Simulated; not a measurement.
## Settings compared: B2Ru

Run with:

```bash
dft run input.yaml --threads 1 --pin off --max-ram 2560MiB --backend cpu --events-out ev --progress --plain --runs-dir out
```

input.yaml:

```yaml
crystal:
  lattice:
    - [4.717497, 0.0, 0.0]
    - [0.0, 2.909716, 0.0]
    - [0.0, 0.0, 4.108132]
  atoms:
    - { symbol: B, position: [0.059, 0.25, 0.639] }
    - { symbol: B, position: [0.441, 0.25, 0.639] }
    - { symbol: B, position: [0.559, 0.75, 0.361] }
    - { symbol: B, position: [0.941, 0.75, 0.361] }
    - { symbol: Ru, position: [0.25, 0.25, 0.1508] }
    - { symbol: Ru, position: [0.75, 0.75, 0.8492] }
  symmetry: { tolerance: 0.0003 }
kpoints:
  mp_grid: { grid: [4, 6, 5], shift: [0, 0, 0] }
magnetization:
  spin_polarized: false
scf:
  occupations: { method: fermi_dirac }
hamiltonian:
  pseudopotentials: { kind: paw }
  xc: pbe
basis:
  ecutwfc: 420
output:
  forces: true
  stress: true
  eigenvalues: true
```

Origin of the cell: a database entry, scaled a little.

The smearing width isn't typed, so it takes its default of 0.1 eV.

Output of this run (shortened):

```
Pseudopotentials: kind: paw
Pseudopotential: B, paw, valence charge 3, recommended cutoff 420 eV (normal), B.paw
Pseudopotential: Ru, paw, valence charge 16, recommended cutoff 420 eV (normal), Ru.paw
Functional definition: PBE
  exchange = pbe_x(kappa = kappa, mu = beta*pi^2/3)
  correlation = pbe_c(beta = beta)
Crystal: 6 atoms, lattice volume = 56.391 Å³
Basis set: ecut = 420 eV, 1111 PW (Γ), exchange–correlation on 64×40×60 points (8 copies of the dense FFT grid, shifted against one another)
Bands: 28, of which v1, the nominal top of the filled ones, is band 22 counted from 1 (21 counted from 0)
Symmetry: 8 space group operations
Space group: Pmmn (ITA 59), of the structure as read, at distance tolerance 1.2e-3 Å
k-points: 36 of 120
[… 4 lines left out …]
Initial density: superposition of atomic densities (neutral atoms: chi_scale 0, normalization atom), corrected by the library's trained network
Functional: x = pbe(κ = 0.804, μ = 0.219515), c = pbe(β = 0.066725)
SCF iter   1: F=—  HF=-12382.699031 eV  Δρ=6.97e-3  dr2=9.93e-3
SCF iter   2: F=—  HF=-12382.698464 eV  Δρ=3.48e-3  dr2=2.60e-3
SCF iter   3: F=—  HF=-12382.698445 eV  Δρ=4.31e-4  dr2=5.54e-5
SCF iter   4: F=—  HF=-12382.698483 eV  Δρ=7.28e-5  dr2=3.48e-6
SCF iter   5: F=—  HF=-12382.698482 eV  Δρ=2.20e-5  dr2=2.28e-7
SCF iter   6: F=-12382.698482 eV  HF=-12382.698483 eV  Δρ=6.52e-6  dr2=2.71e-8
SCF 1 converged in 6 iterations: F = -12382.698482 eV  dr2 = 2.71e-8
SCF converged after 6 iterations
Free energy (F): -12382.698482 eV
Harris-Foulkes:  -12382.698483 eV  (|F-HF|=6.44e-9)
Internal energy: -12382.652480 eV  (E = F + TS)
E sigma→0 (E₀):  -12382.675481 eV
Entropy (-TS):   -0.046003 eV (-7.667 meV/atom)
Fermi energy:    16.631249 eV
--- Per-component energies (eV) ---
  E_band       = -226.856384
  E_kinetic    = 1215.948101
  E_local      = -3494.338202  (includes V_loc(G=0)·N_el)
  E_nonlocal   = 730.006970
  E_hartree    = 1202.094540
  E_xc         = -508.746765
  E_vxc        = -630.052966  (∫ρ·V_xc dr)
  E_paw        = -7234.932137  (= ΣΔE_a)
  E_vpaw       = -452.601923  (= ΣTr[D̂ρ^β])
  E_aug_tail   = -0.000395  (compensation charges beyond the density's cutoff)
  E_ewald      = -4292.684592
  E_smearing   = -0.046003  (= −TS)
  Σ components = -12382.698482   (vs F -12382.698482, Δ=0.00e0)
--- Forces (eV/Å), atoms counted from 1 ---
  atom   1  B     -0.342842     0.000000    -0.196921
  atom   2  B      0.342842     0.000000    -0.196921
  atom   3  B     -0.342842    -0.000000     0.196921
  atom   4  B      0.342842    -0.000000     0.196921
  atom   5  Ru     0.000000     0.000000     0.571572
  atom   6  Ru    -0.000000     0.000000    -0.571572
  max |Σ_I F_I| component: 1.67e-16 eV/Å
--- Stress (GPa, compression-positive) ---
      -10.045740       0.000000      -0.000000
        0.000000     -10.942504       0.000000
       -0.000000       0.000000     -12.630528
  P = ⅓ Tr σ = -11.2063 GPa (-112.063 kbar)
```

The same input was run again with these changes:

1. `magnetization` { spin_polarized: false } → { spin_polarized: true } (starts: ferro); typed moments: B1 1, B2 1, B3 3, B4 2, Ru5 2, Ru6 3
2. `scf.occupations.method` fermi_dirac → tetrahedron
3. `scf.n_extra_bands` default → 16; `scf.occupations.width` default → 0.05; `scf.mixing.algorithm` default → msr1; `scf.mixing.beta` default → 0.05
4. `kpoints.mp_grid.kspacing` default → 0.3; `scf.max_iter` default → 100

```json
{"run": "base", "end": "converged", "SCF iterations": "6", "P (GPa)": "-11.21", "max force component (eV/Å)": "0.572", "moment (μB)": "–", "ΔE(σ→0) (meV/atom)": "0"}
{"run": "1", "end": "converged", "SCF iterations": "11", "P (GPa)": "-11.21", "max force component (eV/Å)": "0.572", "moment (μB)": "0.00", "ΔE(σ→0) (meV/atom)": "0.00"}
{"run": "2", "end": "converged", "SCF iterations": "6", "P (GPa)": "-11.16", "max force component (eV/Å)": "0.558", "moment (μB)": "–", "ΔE(σ→0) (meV/atom)": "1.16"}
{"run": "3", "end": "converged", "SCF iterations": "7", "P (GPa)": "-11.29", "max force component (eV/Å)": "0.612", "moment (μB)": "–", "ΔE(σ→0) (meV/atom)": "-0.23"}
{"run": "4", "end": "input refused", "SCF iterations": "0", "P (GPa)": "–", "max force component (eV/Å)": "–", "moment (μB)": "–", "ΔE(σ→0) (meV/atom)": "–"}
```

Energies are compared only where functional, datasets, charge and starting cell are the same.

Caveats of the base run: no moments, though an odd count or open d shells may carry them; the k mesh is coarse if the cell is a metal.

Run 1: a starting moment was lost; typed moments were cut to what the open shells hold.
Run 2: forces and stress under tetrahedra may miss the slope of the energy.

The base run ran for 1.9 s of wall time on 1 CPU thread(s) of a shared host, from the program's own first density.
